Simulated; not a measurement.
A sound run on EuZn (Pm-3m), start Eu1↑ Eu2↓ (DFT, LDA, all-electron LAPW, scalar-relativistic):

```yaml
crystal:
  lattice:
    - [3.808, 3.808, 0.0]
    - [3.808, 0.0, 3.808]
    - [3.808, 0.0, -3.808]
  atoms:
    - { symbol: Eu, position: [0.0, 0.0, 0.0], spin: 7.0 }
    - { symbol: Eu, position: [0.0, 0.5, 0.5], spin: -7.0 }
    - { symbol: Zn, position: [0.5, 0.25, 0.75] }
    - { symbol: Zn, position: [0.5, 0.75, 0.25] }
magnetization:
  spin_polarized: true
kpoints:
  mp_grid: { grid: [8, 8, 8] }
scf:
  occupations: { method: fermi_dirac, width: 0.08 }
hamiltonian:
  xc: lda
  pseudopotentials: { kind: all_electron, lapw: { basis_error: 0.001 } }
output:
  forces: true
  stress: true
  eigenvalues: true
  populations: true
```

It converged in 14 iterations. Site moments (μB): Eu1 6.84, Eu2 -6.84, Zn3 0.00, Zn4 0.00. Cell moment 0.00 μB. Pressure -5.65 GPa.

The input is then changed, output keys apart:

```diff
-  occupations: { method: fermi_dirac, width: 0.08 }
+  occupations: { method: methfessel_paxton, width: 0.005 }
+  mixing: { preconditioner: local_kerker }
```

**Question.** How does the run end?

**Answer.** The calculation finished and met its thresholds. Free energy -687342.7704 eV against -687342.8150 eV (not comparable, since the functional, the files or the filling changed), cell moment 0.00 μB, pressure -5.62 GPa.
```
Eu: projections on atomic orbitals take those of the free atom 1s2 2s2 2p6 3s2 3p6 3d10 4s2 4p6 4d10 4f7 5s2 5p6 5d0 6s2, of charge +0.00 (hamiltonian.pseudopotentials.projection_atoms)
Zn: projections on atomic orbitals take those of the free atom 1s2 2s2 2p6 3s2 3p6 3d10 4s2, of charge +0.00 (hamiltonian.pseudopotentials.projection_atoms)
LAPW: plane waves up to 7.247 Å⁻¹, error target 1.0e-3 eV per atom; small_component_spin mean_spin; Zn in spheres of 1.496 Å, 20 of its electrons in bands, Dirac shells []; Eu in spheres of 1.802 Å, 27 of its electrons in bands, Dirac shells [] (how accurate: hamiltonian.pseudopotentials.lapw.basis_error, Limitations)
Engine: dft
Pseudopotentials: kind: all_electron
Pseudopotential: Eu, LAPW, valence charge 27, lapw/all_electron/scalar/gaussian/Eu, Koelling and Harmon's equation, gaussian nucleus
Pseudopotential: Zn, LAPW, valence charge 20, lapw/all_electron/scalar/gaussian/Zn, Koelling and Harmon's equation, gaussian nucleus
Functional definition: SPW92
  exchange = slater_x
  correlation = pw_c
Crystal: 4 atoms, lattice volume = 110.439 Å³
Basis set: ecut = 200.08760717256007 eV, 725 PW (Γ), exchange–correlation at level 2
Bands: 65, of which v1, the nominal top of the filled ones, is band 47 counted from 1 (46 counted from 0)
[...]
--- Band table (eV; the first three rows and the last of 58) ---
  k-point 0 ↑: bands = ["-120.7470", "-120.7470", "-120.7470", "-120.7422", "-120.7422", "-115.5244", "-115.5244", "-115.5244", "-115.4957", "-115.4957", "-113.5724", "-113.5724", "-68.1930", "-68.1930", "-68.1930", "-68.1929", "-68.1929", "-68.1929", "-29.6621", "-26.7823", "-8.4833", "-8.4833", "-8.4833", "-6.3140", "-6.3140", "-6.3140", "4.5183", "4.5183", "4.5854", "4.5854", "4.5854", "4.6294" …
  k-point 1 ↑: bands = ["-120.7470", "-120.7470", "-120.7470", "-120.7422", "-120.7422", "-115.5244", "-115.5244", "-115.5244", "-115.4957", "-115.4957", "-113.5724", "-113.5724", "-68.1930", "-68.1930", "-68.1930", "-68.1929", "-68.1929", "-68.1929", "-29.6620", "-26.7823", "-8.4850", "-8.4829", "-8.4829", "-6.3201", "-6.3163", "-6.3163", "4.5272", "4.5272", "4.5765", "4.5857", "4.5857", "4.6269" …
  k-point 2 ↑: bands = ["-120.7470", "-120.7470", "-120.7470", "-120.7422", "-120.7422", "-115.5244", "-115.5244", "-115.5244", "-115.4957", "-115.4957", "-113.5724", "-113.5724", "-68.1930", "-68.1930", "-68.1930", "-68.1930", "-68.1930", "-68.1929", "-29.6619", "-26.7822", "-8.4890", "-8.4818", "-8.4818", "-6.3346", "-6.3218", "-6.3218", "4.5514", "4.5514", "4.5611", "4.5873", "4.5873", "4.6200" …
  k-point 28 ↓: bands = ["-120.7470", "-120.7470", "-120.7470", "-120.7422", "-120.7422", "-115.5244", "-115.5244", "-115.5244", "-115.4957", "-115.4957", "-113.5724", "-113.5724", "-68.1930", "-68.1930", "-68.1930", "-68.1930", "-68.1929", "-68.1929", "-29.6616", "-26.7820", "-8.5035", "-8.5035", "-8.4837", "-6.3351", "-6.3221", "-6.3221", "4.5566", "4.5589", "4.5672", "4.5672", "4.5964", "4.5964 …
--- Löwdin populations: 4 sites ---
  site symbol       q [e]    m [muB]
     0     Eu     63.7213     6.9895
     1     Eu     63.7213    -6.9895
     2     Zn     29.0427    -0.0000
     3     Zn     29.0427    -0.0000
  spilling = 0.002538 (of n_electrons = 186.000000)
```

Cost: of two timed runs behind this (inputs of 4 atoms), the shorter took 35 s of wall time and the longer 36 s, on 2 threads of Arm Neoverse V2. Launch command: `dft run input.yaml --threads 2 --pin off --max-ram 6144MiB --backend cpu --events-out ev --progress --plain --runs-dir out`. The hosts were shared, so the times are rough. The program was a development build.
